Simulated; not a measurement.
**Al₂O₃: from supercell energies to defect levels (Ga on the Al site)**

Theory: DFT PBEsol, scalar-relativistic, plane waves, PAW. Settings: 420 eV cutoff, 2×2×2 k-mesh, shifted by half a step, Gaussian smearing of 0.01 eV, collinear spin in charge +1, -1 alone.

Host crystal, relaxed:

```
Al O
1.0
     2.38693    1.37810    4.33829
    -2.38693    1.37810    4.33829
     0.00000   -2.75619    4.33829
Al O
4 6
Direct
  0.14792 0.14792 0.14792
  0.35208 0.35208 0.35208
  0.64792 0.64792 0.64792
  0.85208 0.85208 0.85208
  0.94414 0.55586 0.25000
  0.44414 0.75000 0.05586
  0.55586 0.25000 0.94414
  0.25000 0.94414 0.55586
  0.75000 0.05586 0.44414
  0.05586 0.44414 0.75000
```

The Ga on the Al site was set at (0.148, 0.148, 0.148) of the host cell, in a supercell of 40 sites (342 Å³), relaxed at fixed cell in each charge q. The host's Kohn–Sham gap is 6.03 eV and its static dielectric constant 10.4 (mean). For each charge: the supercell's free energy over the neutral one with q electrons exchanged at the valence band top, F(q) − F(0) + qE_v; the image-charge term; and the term that aligns the potential far from the defect with the host's.

```csv
q,F(q) − F(0) + qE_v (eV),image charge (eV),alignment (eV)
+1,-0.112,0.282,0.085
0,0.000,0.000,0.000
-1,6.335,0.282,-0.237
```

Problem. Add the terms and find the levels between neighbouring charges, ε(q/q′) = [A(q′) − A(q)]/(q − q′), with and without the two corrections.

Solution. A(q): 0.254 eV for +1, 0.000 eV for 0, 6.380 eV for -1.
| level | corrected (eV over E_v) | uncorrected (eV) |
| --- | --- | --- |
| (+1/0) | -0.25 | 0.11 |
| (0/-1) | 6.38 | 6.33 |

As a check, a point charge in a simple cubic cell of this volume has q²αe²/(2εL) = 0.280 q² eV (e² = 14.40 eV Å, α = 2.837, L = 7.00 Å); the shape of the real cell and the anisotropy of ε can change it somewhat. The term grows as q², so it pushes donor levels down and acceptor levels up. The program doubts the alignment for q = +1, -1, so levels beside it are uncertain by about that term.

Problem. Which of these charges is lowest with the Fermi level at the valence band top, at mid-gap and at the conduction band bottom?

Solution. The line A(q) + qE_F that lies lowest gives the charge: 0 at E_F = 0.00 eV, 0 at E_F = 3.01 eV, 0 at E_F = 6.03 eV. (+1/0) and (0/-1) fall outside this Kohn–Sham gap, so the change of charge isn't reached within it; the real gap is usually wider and may hold a localised level, while a level that comes from a carrier in the host's bands only marks the band edge and moves with it. In charge +1 the extra carrier may sit in the host's bands, sampled away from their edge; a term of -0.25 eV would put the level beside it at that edge (it also undoes corrections that don't apply to a spread carrier) and isn't included above. Charges beyond those computed could lie lower near the band edges.

Problem. The neutral defect forms at 3.05 eV with atoms taken from and returned to the elements. What are the formation energies at those three Fermi levels, and what share of sites would hold the defect at 1200 K with E_F at mid-gap, if the host still stood at that temperature?

Solution. E_f = E_f(0) + A(q) + qE_F = 3.05, 3.05, 3.05 eV. In the dilute limit the share is exp(−E_f/k_BT) = exp(−3.052/0.1034) = 1.5×10⁻¹³, leaving out degeneracy and vibrational entropy. Both elements stand at their elemental potentials, a limit that the host or competing compounds often put out of reach. The small cell and the narrow Kohn–Sham gap leave errors of tenths of an eV or more, which change the share by orders of magnitude.

Time and hardware: 7 of the runs behind this needed 0.42 s to 1.7 min of wall time each (median 4.8 s), on 4 threads of Arm Neoverse N1 or Arm Neoverse V2 (where recorded). For example: PBEsol single point, 3.5 s; PBEsol relaxation (3 runs), 25 s to 1.7 min each. Launch command of the longest: `dft run input.yaml --threads 4 --pin off --max-ram 10240MiB --backend cpu --events-out ev --progress --plain --runs-dir out`. The times give a sense of scale, and aren't a controlled comparison. Some machines were shared, and the program was a development build.
